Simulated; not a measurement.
Does relaxation matter for the field gradients of Si3N4?

Start: a structure deposited in the COD, atoms as given.

Space group P31c (No. 159); a = 7.7696, c = 5.6318 Å, γ = 120.00°.

| site | Wyckoff | site symmetry | x | y | z |
| --- | --- | --- | --- | --- | --- |
| Si1 | 6c | 1 | 0.0805 | 0.5093 | 0.6914 |
| Si7 | 6c | 1 | 0.2535 | 0.1693 | 0.4709 |
| N13 | 2a | 3.. | 0.0000 | 0.0000 | 0.5000 |
| N15 | 2b | 3.. | 0.3333 | 0.6667 | 0.6402 |
| N17 | 6c | 1 | 0.6570 | 0.6128 | 0.4648 |
| N23 | 6c | 1 | 0.3128 | 0.3159 | 0.7356 |

One atom of each set is listed.

The numbers come from a DFT calculation (PBE, plane waves and PAW, scalar-relativistic, 420 eV cutoff, Γ-centred 4×4×5 k-points, Fermi–Dirac smearing 0.02 eV).

The largest force at the start is 3.2 eV/Å. Relaxing the ions at fixed cell moves them by 0.084 Å at most (atom 14, N) and 0.047 Å rms. End positions:

Si1 (0.0823, 0.5120, 0.6910)
Si7 (0.2535, 0.1675, 0.4841)
N13 (0.0000, 0.0000, 0.4851)
N15 (0.3333, 0.6667, 0.6331)
N17 (0.6557, 0.6101, 0.4639)
N23 (0.3158, 0.3186, 0.7309)

```json
{"site": "Si1", "moved (Å)": "0.019", "first shell before": "4 N at 1.73–1.78 Å", "first shell after": "4 N at 1.73–1.75 Å", "V_zz before (10²¹ V/m²)": "2.22", "η before": "0.82"}
{"site": "Si7", "moved (Å)": "0.076", "first shell before": "4 N at 1.64–1.79 Å", "first shell after": "4 N at 1.73–1.74 Å", "V_zz before (10²¹ V/m²)": "-3.00", "η before": "0.63"}
{"site": "N13", "moved (Å)": "0.084", "first shell before": "3 Si at 1.75 Å", "first shell after": "3 Si at 1.74 Å", "V_zz before (10²¹ V/m²)": "-5.44", "η before": "0.00"}
{"site": "N15", "moved (Å)": "0.040", "first shell before": "3 Si at 1.74 Å", "first shell after": "3 Si at 1.73 Å", "V_zz before (10²¹ V/m²)": "-4.09", "η before": "0.00"}
{"site": "N17", "moved (Å)": "0.019", "first shell before": "3 Si at 1.73–1.76 Å", "first shell after": "3 Si at 1.74–1.75 Å", "V_zz before (10²¹ V/m²)": "-4.53", "η before": "0.21"}
{"site": "N23", "moved (Å)": "0.034", "first shell before": "3 Si at 1.64–1.79 Å", "first shell after": "3 Si at 1.73–1.75 Å", "V_zz before (10²¹ V/m²)": "-4.27", "η before": "0.05"}
```

Question: What are V_zz and η after the relaxation?

Answer: 

```json
{"site": "Si1", "V_zz after": "1.54", "η after": "1.00", "change of V_zz": "-0.68"}
{"site": "Si7", "V_zz after": "0.88", "η after": "0.72", "change of V_zz": "+3.88"}
{"site": "N13", "V_zz after": "-5.54", "η after": "0.00", "change of V_zz": "-0.10"}
{"site": "N15", "V_zz after": "-3.83", "η after": "0.00", "change of V_zz": "+0.26"}
{"site": "N17", "V_zz after": "-4.59", "η after": "0.12", "change of V_zz": "-0.06"}
{"site": "N23", "V_zz after": "-4.43", "η after": "0.11", "change of V_zz": "-0.16"}
```

The largest change of V_zz is on Si7, from -3.00 to 0.88. In per cent, |V_zz| changes by -31 on Si, -6 to +4 on N (all sites that start above 0.5, bar those whose gradient vanishes or changes sign or whose main axis turns by over 40°). Where |V_zz| stays above 0.1, η moves most on Si1, from 0.82 to 1.00. V_zz changes sign on Si7 (axis turned by 24°). Forces this large mark an entry whose positions are poorly determined or wrongly transcribed.

The database entry as given showed forces above 3 eV/Å or a pressure above 30 GPa, though relaxing it moves no atom far.
Before: At this cell the PBE pressure is 5 GPa (principal stresses up to 8 GPa in size), so with PBE the cell would grow if it were relaxed.

Cost: of two timed runs behind this (inputs of 28 atoms), the shorter took 60 s of wall time and the longer 2.6 min, on one thread of Arm Neoverse V2. Launch command: `dft run input.yaml --threads 1 --pin off --max-ram 2560MiB --backend cpu --events-out ev --progress --plain --runs-dir out`. The hosts were shared with other jobs. The program was a development build.
